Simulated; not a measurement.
**ScPt₃ under pressure: fit and missing row**

ScPt₃, Pm-3m, a = 3.951 Å. The structure is a COD entry; whether it is the stable form wasn't checked. The program: PBEsol, PAW, 420 eV, Γ-centred 10×10×10 mesh on 4 atoms, Gaussian smearing 0.10 eV; no spin polarisation. Cell and atoms are relaxed at each pressure, and no other structure is tried, so the rows at high pressure may lie past a change of phase.

```
V (Å³/atom) P (GPa)
          ?    39.98
     14.340    20.00
     14.825    10.00
     15.107     5.00
     15.293     2.00
     15.424     0.00
     15.562    -2.00
```

Take V0 = 15.424 Å³/atom, fit the third-order Birch–Murnaghan form to the other rows, and predict the missing volume.

With the Eulerian strain f = ½[(V0/V)^(2/3) − 1] and y = P/[3f(1 + 2f)^(5/2)], the form is the line y = B0 + 1.5 B0 (B0′ − 4) f. Rows (f, y): 0.02489, 237.2; 0.01338, 233.2; 0.00697, 231.0; 0.00285, 230.6; -0.00296, 228.6. Means f = 0.009026, y = 232.12; Σ(Δf)² = 0.0004567, ΣΔfΔy = 0.1392; the slope is their ratio. y = 229.4 + 304.8 f GPa, so B0 = 229.4 GPa and B0′ = 4 + 2 × (304.8)/(3 × 229.4) = 4.89. P = 39.98 GPa is met at f = 0.04436 (y = 242.92), so V = V0 (1 + 2f)^(−3/2) = 13.578 Å³/atom. The run gave 13.575 Å³/atom, so the fit is 0.003 Å³/atom too high, a small miss on the scale of the series. The form still works here, 91 % of the fitted range beyond its end.

The mesh isn't the same in all rows (10×10×10, 12×12×12). Spin–orbit coupling is left out, which can shift energies with elements as heavy as these.

Timing: 7 of the runs behind this (inputs of 4 atoms) needed 6.6 to 34 s of wall time each (median 9.2 s), on one thread of AMD EPYC 9R45 (Zen 5) or Arm Neoverse V1. For example: PBEsol cell relaxation, 34 s. Launch command of the longest: `dft run input.yaml --threads 1 --pin off --max-ram 3072MiB --backend cpu --events-out ev --progress --plain --runs-dir out`. The hosts were shared with other jobs. The program was a development build.
